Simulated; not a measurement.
## Ga2AsP: how the energy converges with the cutoff

Ga2AsP, R3m, a = 3.930 Å, c = 19.252 Å. The structure is a Materials Project entry; whether it is the stable form wasn't checked. The program: PBE, PAW, cutoff varied, Γ-centred 12×12×12 mesh on 4 atoms, Gaussian smearing 0.02 eV; no spin polarisation. Single points at one geometry, the cutoff alone changed; ΔE is the energy at zero smearing over the run at 850 eV (runs within 0.3 meV/atom of it are left out). The runs up to 380 eV lie under the cutoff recommended for these PAW datasets.

```
cutoff (eV)  ΔE (meV/atom)
        150       24767.01
        200        5420.35
        250         839.80
        300          86.23
        350           7.70
        380           2.50
        420           1.18
        460              ?
```

Q: Assume ΔE falls exponentially with the cutoff, fit y = ln ΔE against x, the cutoff in eV, to the other rows, and predict the missing value.

A: y = 10.117, 8.598, 6.733, 4.457, 2.041, 0.916, 0.166. Means x = 292.9, y = 4.7183; Σ(Δx)² = 57943, ΣΔxΔy = -2283; the slope is their ratio. y = 16.26 − 0.03940 x, a factor of ten per 58 eV. At 460 eV this gives ΔE = 0.16 meV/atom. The run gave 0.60, a ratio of 0.27. Between neighbouring rows the decay runs from a factor of ten per 48 eV to one per 136 eV, so one exponential is only a rough guide. The fast fall gives way to a slow tail, so a fit to low cutoffs promises convergence too early.

Timing: 12 of the runs behind this (PBE single point; inputs of 4 atoms) took 4.1 to 79 s of wall time each (median 12 s), on one thread of AMD EPYC 9R45 (Zen 5) or Arm Neoverse V1. Launch command: `dft run input.yaml --threads 1 --pin off --max-ram 2560MiB --backend cpu --events-out ev --progress --plain --runs-dir out`. The hosts were shared with other jobs. The program was a development build.
